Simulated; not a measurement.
# Fe2Si (I4/mmm): reference runs

Aim: a first look at Fe2Si with PBEsol, on the cell as given and on a disturbed one.

Everything below comes from runs of the program. Logs are shortened: lines on timing, memory, paths and dates and some standing lists are left out, and cuts for length are marked.

**1. The crystal as given**

Symmetry: I4/mmm, No. 139, tetragonal system. Conventional cell: a = 2.695 Å, b = 2.695 Å, c = 8.905 Å, α = 90.00°, β = 90.00°, γ = 90.00°. Fe (site symmetry 4mm) is surrounded by 4 Si at 2.38 Å and 8 Fe at 2.49 to 2.69 Å. Si (site symmetry 4/mmm) is surrounded by 8 Fe at 2.38 Å and 4 Si at 2.69 Å.

The cell comes from a database or a generator and needn't be the stable form of this composition.

**2. Single point, PBEsol, collinear spin, ferromagnetic start**

input.yaml

```yaml
crystal:
  lattice:
    - [-1.347484, 1.347484, 4.452568]
    - [1.347484, -1.347484, 4.452568]
    - [1.347484, 1.347484, -4.452568]
  atoms:
    - { symbol: Fe, position: [0.660368, 0.660368, 0.0], spin: 3.0 }
    - { symbol: Fe, position: [0.339632, 0.339632, 0.0], spin: 3.0 }
    - { symbol: Si, position: [0.0, 0.0, 0.0] }
kpoints:
  mp_grid: { grid: [14, 14, 14] }
scf:
  occupations: { method: fermi_dirac, width: 0.05 }
hamiltonian:
  xc: pbesol
  pseudopotentials: { kind: all_electron, lapw: { basis_error: 0.001 } }
magnetization:
  spin_polarized: true
output:
  forces: true
  stress: true
  eigenvalues: true
  populations: true
```

Potentials or basis: all-electron LAPW, scalar-relativistic.

The run is started by

```sh
> dft run input.yaml --threads 4 --pin off --max-ram 12288MiB --backend cpu --events-out ev --progress --plain --runs-dir out
```

The log of the run:

```text
Warning: RAYON_NUM_THREADS=4 ignored (pool sized by the plan → 4); use --threads N
Fe: projections on atomic orbitals take those of the free atom 1s2 2s2 2p6 3s2 3p6 3d6 4s2, of charge +0.00 (hamiltonian.pseudopotentials.projection_atoms)
Si: projections on atomic orbitals take those of the free atom 1s2 2s2 2p6 3s2 3p2, of charge +0.00 (hamiltonian.pseudopotentials.projection_atoms)
LAPW: plane waves up to 8.968 Å⁻¹, error target 1.0e-3 eV per atom; small_component_spin mean_spin; Si in spheres of 1.138 Å, 12 of its electrons in bands, Dirac shells []; Fe in spheres of 1.243 Å, 16 of its electrons in bands, Dirac shells [] (how accurate: hamiltonian.pseudopotentials.lapw.basis_error, Limitations)
Engine: dft, x86_64-unknown-linux-gnu
Pseudopotentials: kind: all_electron
Pseudopotential: Fe, LAPW, valence charge 16, lapw/all_electron/scalar/gaussian/Fe, Koelling and Harmon's equation, gaussian nucleus
Pseudopotential: Si, LAPW, valence charge 12, lapw/all_electron/scalar/gaussian/Si, Koelling and Harmon's equation, gaussian nucleus
Functional definition: PBEsol
  exchange = pbesol_x
  correlation = pbesol_c
Crystal: 3 atoms, lattice volume = 32.338 Å³
Basis set: ecut = 306.4320721148646 eV, 385 PW (Γ), FFT grids on a1+a3, a2+a3, a3, exchange–correlation at level 2
Bands: 30, of which v1, the nominal top of the filled ones, is band 22 counted from 1 (21 counted from 0)
Symmetry: 16 space group operations
Space group: I4/mmm (ITA 139), of the structure as read, at distance tolerance 3.2e-5 Å
Magnetic group: BNS 139.531 (UNI 1191), of the structure as read, at distance tolerance 3.2e-5 Å
k-points: 244 of 2744
Non-local potential: Fe, projectors of the file, none
Non-local potential: Si, projectors of the file, none
Initial density: superposition of atomic densities (chi_scale 0.1, normalization cell)
Starting moments: Σ|m| = 6 μB on 2 of 3 sites
Initial wavefunctions: plane waves of lowest kinetic energy (no species holds an atomic orbital)
Functional: x = pbesol(κ = 0.804, μ = 0.12345679012345678), c = pbesol(β = 0.046)
iter 1 solved again at ethr=1.15e-3 eV; its pass at ethr=1.00e-1 eV (dr2=5.08e-1 eV) is discarded
SCF iter   1: F=—  HF=-77084.461098 eV  |F-HF|=—  |Δ(HF+E_count)|=         —  Δρ=6.63e-2 (↑5.76e-2 ↓6.63e-2)  dr2=5.08e-1  dr2_m=1.09e0  M=2.818 μB ∫|m|=3.106 μB  β_m=0.30  ethr=1.15e-3  ⟨swp⟩=2.1  Hψ=102373  notcnv=0
Mixer restart at iter 1: flushing history
preconditioner: auto → Kerker (q_TF=auto, 2.872 Å⁻¹)  [metal: Δε(μ)=0.003 eV  Ē_g=8.735 eV  σ=0.050 eV  W_gap=0.01  n_scr=12 (ndim 8)  ℏωp=29.2 eV  f_vac=0.000  D(μ)=2.14/eV (n_scr^D=24)]
spin=Collinear: Kerker preconditioning applied to the charge; magnetization (m = ρ↑ − ρ↓) channel mixes plain (no charge-response kernel on spin).
SCF iter   2: F=—  HF=-77084.240005 eV  |F-HF|=—  |Δ(HF+E_count)|=   2.21e-1  Δρ=4.98e-2 (↑4.22e-2 ↓4.98e-2)  dr2=3.40e-1  dr2_m=5.96e-1  M=2.699 μB ∫|m|=3.002 μB  β_m=0.65  ethr=1.15e-3  ⟨swp⟩=2.0  Hψ=43340  notcnv=0
iter 3 solved again at ethr=6.32e-5 eV; its pass at ethr=7.73e-4 eV (dr2=2.78e-2 eV) is discarded
SCF iter   3: F=—  HF=-77084.022116 eV  |F-HF|=—  |Δ(HF+E_count)|=   2.18e-1  Δρ=6.63e-3 (↑6.63e-3 ↓3.16e-3)  dr2=2.78e-2  dr2_m=1.58e-3  M=2.284 μB ∫|m|=2.591 μB  β_m=0.49  ethr=6.32e-5  ⟨swp⟩=2.0  Hψ=73731  notcnv=0
SCF iter   4: F=—  HF=-77083.978695 eV  |F-HF|=—  |Δ(HF+E_count)|=         —  Δρ=1.86e-3 (↑1.79e-3 ↓1.86e-3)  dr2=1.64e-3  dr2_m=3.86e-4  M=2.356 μB ∫|m|=2.669 μB  β_m=0.75  ethr=6.32e-5  ⟨swp⟩=2.7  Hψ=43923  notcnv=0  defer=1
the basis was enlarged: its passes take 908.4 KiB over the memory plan, 4 of 4 planned eigensolver slots
SCF iter   5: F=—  HF=-77083.982734 eV  |F-HF|=—  |Δ(HF+E_count)|=   4.04e-3  Δρ=1.06e-3 (↑1.06e-3 ↓1.01e-3)  dr2=8.09e-4  dr2_m=1.05e-4  M=2.353 μB ∫|m|=2.654 μB  β_m=0.87  ethr=3.72e-6  ⟨swp⟩=2.3  Hψ=39936  notcnv=0
SCF iter   6: F=—  HF=-77083.982867 eV  |F-HF|=—  |Δ(HF+E_count)|=   1.33e-4  Δρ=3.47e-4 (↑3.12e-4 ↓3.47e-4)  dr2=2.59e-4  dr2_m=1.40e-6  M=2.354 μB ∫|m|=2.648 μB  β_m=0.93  ethr=1.84e-6  ⟨swp⟩=2.4  Hψ=40278  notcnv=0
SCF iter   7: F=—  HF=-77083.982821 eV  |F-HF|=—  |Δ(HF+E_count)|=   4.58e-5  Δρ=1.14e-4 (↑1.14e-4 ↓7.45e-5)  dr2=2.38e-5  dr2_m=3.30e-7  M=2.351 μB ∫|m|=2.643 μB  β_m=0.86  ethr=5.88e-7  ⟨swp⟩=2.0  Hψ=39758  notcnv=0
SCF iter   8: F=—  HF=-77083.982813 eV  |F-HF|=—  |Δ(HF+E_count)|=   8.74e-6  Δρ=2.43e-5 (↑2.43e-5 ↓1.14e-5)  dr2=4.30e-7  dr2_m=4.27e-8  M=2.351 μB ∫|m|=2.642 μB  β_m=0.93  ethr=5.42e-8  ⟨swp⟩=2.0  Hψ=39755  notcnv=0
SCF iter   9: F=—  HF=-77083.982813 eV  |F-HF|=—  |Δ(HF+E_count)|=   1.72e-9  Δρ=3.58e-6 (↑3.58e-6 ↓3.11e-6)  dr2=8.80e-9  dr2_m=1.44e-9  M=2.351 μB ∫|m|=2.643 μB  β_m=0.96  ethr=9.78e-10  ⟨swp⟩=2.0  Hψ=39764  notcnv=0
SCF iter  10: F=-77083.982813 eV  HF=-77083.982813 eV  |F-HF|=5.68e-10  |Δ(HF+E_count)|=   7.17e-9  Δρ=6.95e-7 (↑6.95e-7 ↓6.50e-7)  dr2=4.24e-10  dr2_m=1.14e-11  M=2.351 μB ∫|m|=2.643 μB  ethr=2.00e-11  ⟨swp⟩=2.5  Hψ=40201  notcnv=0
SCF 1 converged in 10 iterations: F = -77083.982813 eV  dr2 = 4.24e-10
SCF converged after 10 iterations
Magnetization: 2.3508 μB (23.1754 up, 20.8246 down)
Absolute magnetization: 2.6426 μB (∫|ρ↑−ρ↓|)
Spin contamination: 0.0360 ħ² per cell (⟨S²⟩ above its minimum at these occupations)
Per-site moments (μB) at R_I (Å): [(1.2434633061615585, 1.2429626111386527), (1.2434633061615585, 1.2429626111386527), (-0.06116286530435833, 1.1384009514058508)]
Free energy (F): -77083.982813 eV
Harris-Foulkes:  -77083.982813 eV  (|F-HF|=5.68e-10)
Internal energy: -77083.965067 eV  (E = F + TS)
E sigma→0 (E₀):  -77083.973940 eV
Entropy (-TS):   -0.017745 eV (-5.915 meV/atom)
Fermi energy:    18.866654 eV
--- Per-component energies (eV) ---
  E_band       = -1022.356434
  E_kinetic    = 78043.388988
  E_xc         = -3536.820143
  E_electrostatic = -151590.533912  (all electrons and nuclei)
  E_smearing   = -0.017745  (= −TS)
  E_closure    = 0.000000  (closes the sum)
  E_atoms      = -77057.609760  (free atoms, spherical and without spin; not in F)
  Σ components = -77083.982813   (vs F -77083.982813, Δ=0.00e0)
  Basis errors (estimates in eV, not in F): energy 2.2e-4 per atom: plane waves 1.7e-4 (8.9e-5 summed), levels above the bands 5.4e-87, relativity 1.5e-8, radial functions 4.9e-5, core shells 4.4e-9; eigenvalues (radial functions only) 1.1e-6; not estimated: angular momenta, meshes, grids; target (lapw.basis_error) 1.0e-3; muffin-tin radii Si 1.138 Å, Fe 1.243 Å
--- Forces (eV/Å), atoms counted from 1 ---
  atom   1  Fe     0.00000000    -0.00000000     0.11879744
  atom   2  Fe     0.00000000     0.00000000    -0.11879744
  atom   3  Si    -0.00000000    -0.00000000     0.00000000
  max |Σ_I F_I| component: 1.39e-17 eV/Å
--- Stress (GPa, compression-positive) ---
       -8.453653      -0.000000       0.000000
       -0.000000      -8.453653      -0.000000
        0.000000      -0.000000      -8.617026
  P = ⅓ Tr σ = -8.5081 GPa (-85.081 kbar)
--- Band table (eV; the first three rows and the last of 488) ---
  k-point 0 ↑: bands = ["-115.0381", "-71.3323", "-71.3323", "-71.2948", "-68.3688", "-68.3056", "-34.6571", "-34.5483", "-34.5483", "-34.4404", "-34.4383", "-34.4383", "5.9753", "12.6319", "14.6655", "15.1854", "16.2859", "17.2347", "17.2347", "17.5887", "17.5887", "17.6892", "18.3366", "18.5435", "18.8080", "26.2375", "26.2375", "26.7488", "30.2386", "30.2386"]
  k-point 1 ↑: bands = ["-115.0381", "-71.3326", "-71.3326", "-71.2948", "-68.3662", "-68.3060", "-34.6556", "-34.5554", "-34.5549", "-34.4467", "-34.4423", "-34.4353", "6.1797", "12.7996", "14.7570", "15.2529", "16.1013", "17.0830", "17.1738", "17.1794", "17.6711", "17.7231", "18.4337", "18.7885", "18.9940", "24.7436", "25.4807", "28.7263", "29.5449", "29.6134"]
  k-point 2 ↑: bands = ["-115.0379", "-71.3334", "-71.3333", "-71.2946", "-68.3588", "-68.3072", "-34.6521", "-34.5733", "-34.5693", "-34.4692", "-34.4535", "-34.4268", "6.7804", "13.2691", "14.9785", "15.4500", "15.6382", "16.5417", "17.0196", "17.0369", "17.4526", "17.8590", "18.1445", "19.5098", "19.5900", "23.5009", "24.1097", "28.0389", "28.5068", "31.3748"]
  k-point 243 ↓: bands = ["-115.0527", "-71.3493", "-71.3493", "-71.3148", "-66.9323", "-66.8724", "-33.1888", "-33.1743", "-33.1743", "-33.0521", "-33.0521", "-33.0364", "6.6272", "10.6313", "15.5322", "15.6510", "17.6142", "17.6142", "17.7571", "19.1044", "19.5745", "19.5745", "19.8826", "19.9029", "22.6564", "24.8009", "24.8009", "26.6586", "29.2093", "33.2030"]
--- Löwdin populations: 3 sites ---
  site symbol       q [e]    m [muB]
     0     Fe     25.6876     1.2615
     1     Fe     25.6876     1.2615
     2     Si     14.2032    -0.1134
  spilling = 0.006387 (of n_electrons = 66.000000)
```

It took 28 s on 4 threads of Intel Xeon 6975P-C (Granite Rapids), shared host; peak memory 1.5 GiB.

Results:

- Free energy: -77083.9828 eV
- Pressure: -8.5 GPa
- Largest force: 0.119 eV/Å
- Band gap on the k mesh: none (metal or under the smearing width)
- Net moment: 2.35 μB per cell
- Absolute moment: 2.64 μB per cell
- Site moments: Fe +1.24; Si -0.06 μB

Forces on the atoms (eV/Å):
```
Fe   0.000  0.000  0.119
Fe   0.000  0.000 -0.119
Si   0.000  0.000  0.000
```

Stress tensor (GPa, compression positive):
```
-8.45  0.00  0.00
 0.00 -8.45  0.00
 0.00  0.00 -8.62
```

**3. Single point, PBEsol, collinear spin, ferromagnetic start (atoms moved at random, drawn with an rms of 0.05 Å)**

Edit input.yaml of step 2 so:

```diff
@@ -6,5 +6,5 @@
   atoms:
-    - { symbol: Fe, position: [0.660368, 0.660368, 0.0], spin: 3.0 }
-    - { symbol: Fe, position: [0.339632, 0.339632, 0.0], spin: 3.0 }
-    - { symbol: Si, position: [0.0, 0.0, 0.0] }
+    - { symbol: Fe, position: [0.66286, 0.653831, -0.001052], spin: 3.0 }
+    - { symbol: Fe, position: [0.34584, 0.343532, 0.011647], spin: 3.0 }
+    - { symbol: Si, position: [0.006903, -0.006935, -0.001464] }
 kpoints:
```

Potentials or basis: all-electron LAPW, scalar-relativistic.

The run is started by

```sh
> dft run input.yaml --threads 4 --pin off --max-ram 12288MiB --backend cpu --events-out ev --progress --plain --runs-dir out
```

The log of the run:

```text
Warning: RAYON_NUM_THREADS=4 ignored (pool sized by the plan → 4); use --threads N
Fe: projections on atomic orbitals take those of the free atom 1s2 2s2 2p6 3s2 3p6 3d6 4s2, of charge +0.00 (hamiltonian.pseudopotentials.projection_atoms)
Si: projections on atomic orbitals take those of the free atom 1s2 2s2 2p6 3s2 3p2, of charge +0.00 (hamiltonian.pseudopotentials.projection_atoms)
LAPW: plane waves up to 9.028 Å⁻¹, error target 1.0e-3 eV per atom; small_component_spin mean_spin; Si in spheres of 1.126 Å, 12 of its electrons in bands, Dirac shells []; Fe in spheres of 1.236 Å, 16 of its electrons in bands, Dirac shells [] (how accurate: hamiltonian.pseudopotentials.lapw.basis_error, Limitations)
Engine: dft, x86_64-unknown-linux-gnu
Pseudopotentials: kind: all_electron
Pseudopotential: Fe, LAPW, valence charge 16, lapw/all_electron/scalar/gaussian/Fe, Koelling and Harmon's equation, gaussian nucleus
Pseudopotential: Si, LAPW, valence charge 12, lapw/all_electron/scalar/gaussian/Si, Koelling and Harmon's equation, gaussian nucleus
Functional definition: PBEsol
  exchange = pbesol_x
  correlation = pbesol_c
Crystal: 3 atoms, lattice volume = 32.338 Å³
Basis set: ecut = 310.55288996949 eV, 385 PW (Γ), FFT grids on a1+a3, a2+a3, a3, exchange–correlation at level 2
Bands: 30, of which v1, the nominal top of the filled ones, is band 22 counted from 1 (21 counted from 0)
Symmetry: 1 space group operations
Space group: P1 (ITA 1), of the structure as read, at distance tolerance 3.2e-5 Å
Magnetic group: BNS 1.1 (UNI 1), of the structure as read, at distance tolerance 3.2e-5 Å
k-points: 1376 of 2744 (time reversal used)
Non-local potential: Fe, projectors of the file, none
Non-local potential: Si, projectors of the file, none
Initial density: superposition of atomic densities (chi_scale 0.1, normalization cell)
Starting moments: Σ|m| = 6 μB on 2 of 3 sites
Initial wavefunctions: plane waves of lowest kinetic energy (no species holds an atomic orbital)
Functional: x = pbesol(κ = 0.804, μ = 0.12345679012345678), c = pbesol(β = 0.046)
iter 1 solved again at ethr=1.13e-3 eV; its pass at ethr=1.00e-1 eV (dr2=4.98e-1 eV) is discarded
[... 17 lines left out ...]
SCF 1 converged in 12 iterations: F = -77083.977290 eV  dr2 = 6.44e-9
SCF converged after 12 iterations
Magnetization: 2.3492 μB (23.1746 up, 20.8254 down)
Absolute magnetization: 2.6407 μB (∫|ρ↑−ρ↓|)
Spin contamination: 0.0360 ħ² per cell (⟨S²⟩ above its minimum at these occupations)
Per-site moments (μB) at R_I (Å): [(1.1892326755579994, 1.235825102038906), (1.2968264080277496, 1.235825102038906), (-0.06002723258775067, 1.1264118874191884)]
Free energy (F): -77083.977290 eV
Harris-Foulkes:  -77083.977290 eV  (|F-HF|=2.73e-8)
Internal energy: -77083.959509 eV  (E = F + TS)
E sigma→0 (E₀):  -77083.968400 eV
Entropy (-TS):   -0.017781 eV (-5.927 meV/atom)
Fermi energy:    18.860027 eV
--- Per-component energies (eV) ---
  E_band       = -1022.437777
  E_kinetic    = 78043.460807
  E_xc         = -3536.835416
  E_electrostatic = -151590.584900  (all electrons and nuclei)
  E_smearing   = -0.017781  (= −TS)
  E_closure    = 0.000000  (closes the sum)
  E_atoms      = -77057.609760  (free atoms, spherical and without spin; not in F)
  Σ components = -77083.977290   (vs F -77083.977290, Δ=0.00e0)
  Basis errors (estimates in eV, not in F): energy 2.2e-4 per atom: plane waves 1.7e-4 (9.1e-5 summed), levels above the bands 2.8e-87, relativity 1.5e-8, radial functions 4.6e-5, core shells 5.2e-9; eigenvalues (radial functions only) 8.3e-7; not estimated: angular momenta, meshes, grids; target (lapw.basis_error) 1.0e-3; muffin-tin radii Si 1.126 Å, Fe 1.236 Å
--- Forces (eV/Å), atoms counted from 1 ---
  atom   1  Fe     0.07029840     0.05513595     0.22805310
  atom   2  Fe    -0.22368668    -0.03858183    -0.12867996
  atom   3  Si     0.15338777    -0.01655405    -0.09937434
  max |Σ_I F_I| component: 1.20e-6 eV/Å
--- Stress (GPa, compression-positive) ---
       -8.313220       0.003219      -0.239869
        0.003219      -8.310403      -0.046282
       -0.239869      -0.046282      -8.442853
  P = ⅓ Tr σ = -8.3555 GPa (-83.555 kbar)
--- Band table (eV; the first three rows and the last of 2752) ---
  k-point 0 ↑: bands = ["-115.0306", "-71.3247", "-71.3246", "-71.2872", "-68.3896", "-68.2917", "-34.6659", "-34.5622", "-34.5617", "-34.4430", "-34.4322", "-34.4268", "5.9718", "12.6295", "14.6695", "15.1913", "16.2650", "17.2327", "17.2384", "17.5749", "17.5782", "17.6928", "18.3094", "18.5338", "18.8332", "26.2329", "26.2354", "26.7526", "30.2330", "30.2434"]
  k-point 1 ↑: bands = ["-115.0306", "-71.3250", "-71.3248", "-71.2871", "-68.3876", "-68.2915", "-34.6643", "-34.5689", "-34.5681", "-34.4457", "-34.4369", "-34.4272", "6.1761", "12.7978", "14.7602", "15.2587", "16.0825", "17.0679", "17.1770", "17.1833", "17.6579", "17.7180", "18.4230", "18.7701", "19.0166", "24.7458", "25.4804", "28.7204", "29.5533", "29.6165"]
  k-point 2 ↑: bands = ["-115.0304", "-71.3257", "-71.3255", "-71.2869", "-68.3820", "-68.2909", "-34.6607", "-34.5860", "-34.5833", "-34.4636", "-34.4486", "-34.4230", "6.7766", "13.2688", "14.9794", "15.4542", "15.6240", "16.5315", "17.0220", "17.0376", "17.4429", "17.8459", "18.1358", "19.5189", "19.5840", "23.5045", "24.1143", "28.0415", "28.5079", "31.3717"]
  k-point 1375 ↓: bands = ["-115.0454", "-71.3418", "-71.3417", "-71.3074", "-66.9437", "-66.8705", "-33.1979", "-33.1825", "-33.1790", "-33.0547", "-33.0535", "-33.0386", "6.6216", "10.6343", "15.5306", "15.6512", "17.6053", "17.6066", "17.7448", "19.1067", "19.5680", "19.5705", "19.8752", "19.8841", "22.6658", "24.8035", "24.8074", "26.6658", "29.2079", "33.1982"]
--- Löwdin populations: 3 sites ---
  site symbol       q [e]    m [muB]
     0     Fe     25.6953     1.2061
     1     Fe     25.6798     1.3153
     2     Si     14.2036    -0.1140
  spilling = 0.006382 (of n_electrons = 66.000000)
```

populations.tsv:

```text
# site	symbol	l	j	q_up	q_dn
# orbitals = lowdin
# n_electrons = 66.000000
# spilling = 0.006382
# projection_atom_Fe: 1s2 2s2 2p6 3s2 3p6 3d6 4s2
# projection_atom_Si: 1s2 2s2 2p6 3s2 3p2
0	Fe	0_1S	-	0.999987	0.999988
0	Fe	0_2S	-	0.999326	0.999346
0	Fe	0_3S	-	0.984136	0.984704
0	Fe	0_4S	-	0.335198	0.349634
0	Fe	1_2P	-	2.999992	2.999994
0	Fe	1_3P	-	2.997435	2.997459
0	Fe	2_3D	-	4.134671	2.913480
1	Fe	0_1S	-	0.999988	0.999988
1	Fe	0_2S	-	0.999346	0.999366
1	Fe	0_3S	-	0.984580	0.985149
1	Fe	0_4S	-	0.336627	0.349943
1	Fe	1_2P	-	2.999992	2.999994
1	Fe	1_3P	-	2.997560	2.997561
1	Fe	2_3D	-	4.179447	2.850266
2	Si	0_1S	-	0.999931	0.999932
2	Si	0_2S	-	0.994636	0.994691
2	Si	0_3S	-	0.606243	0.629889
2	Si	1_2P	-	2.998493	2.998478
2	Si	1_3P	-	1.445500	1.535824
```

Wall time 5.3 min (4 threads of Intel Xeon 6975P-C (Granite Rapids), shared host); peak memory 6 GiB.

What came out:

```yaml
Free_energy: -77083.9773 eV
Pressure: -8.4 GPa
Largest_force: 0.261 eV/Å
Band_gap_on_the_k_mesh: none (metal or under the smearing width)
Net_moment: 2.35 μB per cell
Absolute_moment: 2.64 μB per cell
Site_moments: Fe +1.19, +1.30; Si -0.06 μB
```

Forces in eV/Å, atoms in the order of the input:
```
Fe   0.070  0.055  0.228
Fe  -0.224 -0.039 -0.129
Si   0.153 -0.017 -0.099
```
